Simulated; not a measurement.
**NaCuTe: the lowest state among those tried**

NaCuTe is taken as a measured crystal structure (space group P4/nmm), 6 atoms in the cell. Source: COD entry 7221371, which need not be the ambient phase.

```xyz
6
Lattice="4.3800 0.0000 0.0000 0.0000 4.3800 0.0000 0.0000 0.0000 7.1100" Properties=species:S:1:pos:R:3 pbc="T T T"
Cu    0.0000    0.0000    3.5550
Cu    2.1900    2.1900    3.5550
Na    2.1900    0.0000    1.1803
Na    0.0000    2.1900    5.9297
Te    2.1900    0.0000    5.1405
Te    0.0000    2.1900    1.9695
```

Atoms are numbered from 1 in the order listed.

Theory: development build ahead of 0.2.0, DFT, PBE, PAW, plane waves, scalar-relativistic.

- Plane-wave cutoff: 420 eV
- k-point mesh: 5×5×3 (Γ-centred)
- Occupations: Fermi–Dirac smearing, 0.02 eV
- Valence electrons: 88

Gaps of semilocal functionals run low against measured ones.

“Lowest” means lowest among the runs made in this cell.

Problem. The cell was converged 11 times from various starts and settings. Describe the lowest state found.

Solution. Non-magnetic, a gap of 0.62 eV on the k-mesh.

Timing: the run behind this (6 atoms in its input) took 13 s on 2 threads (processor not recorded).
